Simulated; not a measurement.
**GdYV2O8 with scf.mixing.preconditioner, basis.xc_grid changed**

All numbers are calculated (PBEsol, collinear spin, no spin-orbit coupling; PAW set soft_2, 420 eV, k-mesh 2×2×2), not measured. These are the settings of the reference run.

Cell:

```
Gd O V Y
1.0
     5.61348    0.00000    0.00000
     0.00000    5.61348    0.00000
     0.00000    0.00000    5.61348
Gd O V Y
1 8 2 1
Cartesian
  4.5043 2.0248 3.7026
  5.0880 3.8670 5.0212
  0.4889 0.5769 3.1877
  5.4718 1.3920 0.2596
  1.7670 3.4241 1.0420
  4.6884 3.4111 1.9756
  2.4153 4.1421 3.9581
  2.7682 0.9957 4.8160
  3.1622 0.5524 2.2218
  0.1683 2.9746 0.7089
  2.0863 0.1084 3.5016
  3.3442 4.8163 0.5032
```

The reference run of this cell is solved again as a single point with these keys changed:

| key | reference run | changed run |
| --- | --- | --- |
| scf.mixing.preconditioner | not typed | ldos |
| basis.xc_grid | not typed | 1 |

Question: Does this change matter?

Answer: 

| quantity | reference run | changed run |
| --- | --- | --- |
| energy, changed less reference (meV an atom) | 0 | 0.0 |
| pressure (GPa) | 0.4 | 0.5 |
| largest force (eV/Å) | 0.51 | 0.51 |
| gap on the mesh (eV) | 3.17 | 3.17 |
| moment of the cell (μB) | 7.00 | 7.00 |

The results hardly move, so these settings together matter little here, or the typed value is the one that the program takes anyway. It took 18 iterations.

Caveats: the reference run: Gd without a U keeps its half-filled shell, but its 4f levels lie too near the Fermi level; the reference run: open f or d shells may hold a state above the lowest; a single point, atoms not relaxed again; semilocal functionals make gaps too small and can close them.

Timing: 4 timed runs behind this (inputs of 12 atoms) took 3.8 to 59 s of wall time each, on 8 threads of Arm Neoverse V1. For example: PBEsol single point, 24 s; PBEsol cell relaxation (2 runs), 18 to 59 s each. Launch command: `dft run input.yaml --threads 8 --pin off --max-ram 14336MiB --backend cpu --events-out ev --progress --plain --runs-dir out`. Each time covers all that its run computed. The hosts were shared with other jobs. The program was a development build.
